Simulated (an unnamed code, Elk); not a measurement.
**unnamed-code LAPW against Elk on NbIr**

```
Nb Ir
1.0
     2.84800    0.00000    0.00000
     0.00000    2.84800    0.00000
     0.00000    0.00000    3.86300
Nb Ir
1 1
Cartesian
  1.4240 1.4240 1.9315
  0.0000 0.0000 0.0000
```

Atoms are numbered in the order listed.

The cell comes from COD entry 2310164, which wasn't checked; take it as a given geometry.

No spin–orbit coupling, which matters for the heavy atoms here.

Methods: DFT, PBE, all-electron LAPW, scalar-relativistic (unnamed code); DFT, PBE, all-electron APW+lo, Dirac cores, scalar-relativistic bands (Elk 11.2.3 with local patches).

For LAPW: a Γ-centred 14×14×11 k mesh, Fermi–Dirac smearing of 0.08 eV, basis error target 0.25 meV/atom, no spin polarisation. Elk uses a Γ-centred 12×12×9 k mesh, Fermi–Dirac smearing of 0.0544 eV, R·Kmax = 8 on the mean sphere radius, lmax = 10.

Levels are in eV from the Fermi level of each run, named by the unnamed code's filling and matched by band index.

Problem. Give the gap or its absence and band levels at some symmetry points as each program finds them.

Solution. Gap: none: bands cross the Fermi level, a metal.
| quantity | unnamed code | Elk | difference |
| --- | --- | --- | --- |
| third level below zero at M (0.500, 0.500, 0.000) | -5.958 | -5.976 | -0.018 |
| highest filled level at M (0.500, 0.500, 0.000) | -5.334 | -5.342 | -0.008 |
| lowest empty level at M (0.500, 0.500, 0.000) | 1.427 | 1.429 | +0.002 |
| third empty level at M (0.500, 0.500, 0.000) | 2.900 | 2.898 | -0.002 |
| third level below zero at Γ (0.000, 0.000, 0.000) | -2.262 | -2.268 | -0.006 |
| highest filled level at Γ (0.000, 0.000, 0.000) | -0.278 | -0.282 | -0.004 |
| lowest empty level at Γ (0.000, 0.000, 0.000) | 1.500 | 1.497 | -0.003 |
| third empty level at Γ (0.000, 0.000, 0.000) | 4.441 | 4.456 | +0.015 |
| third level below zero at X (0.000, 0.500, 0.000) | -1.791 | -1.797 | -0.006 |
| highest filled level at X (0.000, 0.500, 0.000) | -1.024 | -1.020 | +0.004 |
| lowest empty level at X (0.000, 0.500, 0.000) | 1.159 | 1.156 | -0.003 |
| third empty level at X (0.000, 0.500, 0.000) | 2.790 | 2.788 | -0.002 |

Problem. How closely do the listed levels (all under 8 eV) agree, and where least?

Solution. On average within 6 meV; the largest difference is 18 meV, for the third level below zero at M (0.500, 0.500, 0.000). Mesh, smearing or basis can differ between the runs, so the differences give a measure of numerical error and don't rank the programs.

Wall time with 2 atoms in the input: unnamed code, 2.4 min on one thread of Intel Xeon Platinum 8488C (Sapphire Rapids). The hosts were shared with other jobs. The unnamed code was a development build.
